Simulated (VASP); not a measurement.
TaSe2:

```
CELL_PARAMETERS angstrom
3.50985 0.00000 0.00000
-1.75492 3.03962 0.00000
0.00000 0.00000 6.59960
ATOMIC_POSITIONS crystal
Ta 0.00000 0.00000 0.00000
Se 0.33333 0.66667 0.24661
Se 0.66667 0.33333 0.75339
```

The cell is a database's computed one.

| Item | Value |
| --- | --- |
| Program | VASP 6.6.1 |
| Task | relaxation of cell and atoms |
| Functional | PBEsol |
| Dispersion | rVV10 |
| Potentials or basis | VASP PAW PBE potentials, release 64 (Ta_pv, Se) |
| Cutoff | 600 eV |
| k mesh | 9 × 9 × 4 |
| Occupations | fermi-dirac, width 0.05 eV |
| Spin | no spin polarisation |

At the start: pressure -2.8 GPa; volume 23.47 Å³/atom.

How do energy, volume and symmetry change on relaxing?

Over 40 steps the energy falls by 27.6 meV/atom and the volume is 20.92 Å³/atom (-10.9 %); space group P-3m1 (No. 164, to 0.05 Å).

Step by step:
| step | energy change (eV) | largest force (eV/Å) | pressure (GPa) | volume (Å³) |
| --- | --- | --- | --- | --- |
| 1 | 0.0000 | 0.0960 | -2.76 | 70.41 |
| 2 | -0.0153 | 0.8322 | 3.19 | 66.36 |
| 3 | -0.0267 | 0.5297 | 0.69 | 67.92 |
| 4 | -0.0502 | 0.1893 | 0.02 | 67.02 |
| 5 | -0.0507 | 0.1305 | -0.06 | 66.87 |
| 6 | -0.0542 | 0.0993 | -0.33 | 66.74 |
| 7 | -0.0621 | 0.0094 | -1.09 | 66.36 |
| 8 | -0.0673 | 0.1679 | -2.44 | 65.57 |
| 9 | -0.0679 | 0.1641 | -2.41 | 65.50 |
| 10 | -0.0696 | 0.1521 | -2.31 | 65.29 |
| 11 | -0.0725 | 0.1282 | -2.08 | 64.88 |
| 12 | -0.0761 | 0.0820 | -1.58 | 64.05 |
| 13 | -0.0727 | 0.0038 | -0.40 | 62.40 |
| 14 | -0.0769 | 0.0502 | -1.27 | 63.63 |
| 15 | -0.0781 | 0.0251 | -1.06 | 63.58 |
| 16 | -0.0806 | 0.0519 | -0.40 | 63.40 |
| 17 | -0.0798 | 0.2101 | 0.93 | 63.05 |
| 18 | -0.0812 | 0.1153 | 0.12 | 63.26 |
| 19 | -0.0817 | 0.0949 | 0.06 | 63.27 |
| 20 | -0.0824 | 0.0334 | -0.15 | 63.29 |
| 21 | -0.0824 | 0.0142 | -0.21 | 63.30 |
| 22 | -0.0825 | 0.0243 | -0.11 | 63.22 |
| 23 | -0.0825 | 0.0395 | 0.09 | 63.10 |
| 24 | -0.0825 | 0.0348 | 0.06 | 63.13 |
| 25 | -0.0825 | 0.0304 | 0.00 | 63.17 |
| 26 | -0.0825 | 0.0323 | 0.00 | 63.16 |
| 27 | -0.0825 | 0.0336 | 0.02 | 63.15 |
| 28 | -0.0826 | 0.0274 | 0.01 | 63.13 |
| 29 | -0.0827 | 0.0087 | -0.05 | 63.06 |
| 30 | -0.0827 | 0.0285 | -0.16 | 62.94 |
| 31 | -0.0827 | 0.0117 | -0.07 | 63.00 |
| 32 | -0.0827 | 0.0091 | -0.06 | 62.96 |
| 33 | -0.0828 | 0.0004 | 0.04 | 62.85 |
| 34 | -0.0828 | 0.0179 | 0.24 | 62.63 |
| 35 | -0.0829 | 0.0100 | 0.17 | 62.73 |
| 36 | -0.0829 | 0.0034 | 0.12 | 62.73 |
| 37 | -0.0829 | 0.0086 | 0.03 | 62.71 |
| 38 | -0.0829 | 0.0088 | 0.02 | 62.71 |
| 39 | -0.0829 | 0.0070 | 0.04 | 62.72 |
| 40 | -0.0829 | 0.0016 | 0.03 | 62.75 |

Final structure:
```
Ta Se
1.0
     3.41582    0.00000    0.00000
    -1.70791    2.95819    0.00000
     0.00000    0.00000    6.20984
Ta Se
1 2
Direct
  0.00000 0.00000 0.00000
  0.33333 0.66667 0.26928
  0.66667 0.33333 0.73072
```

Caveat: the PAW data sets were made with another functional, which shifts forces and pressure a little.

Run time: the VASP run behind this (3 atoms in its input) needed 20 min (wall time) on one MPI rank of AMD EPYC 9R45 (Zen 5). The command was `mpirun -np 1 vasp_std > vasp.out`. The host was shared, so the time is rough.
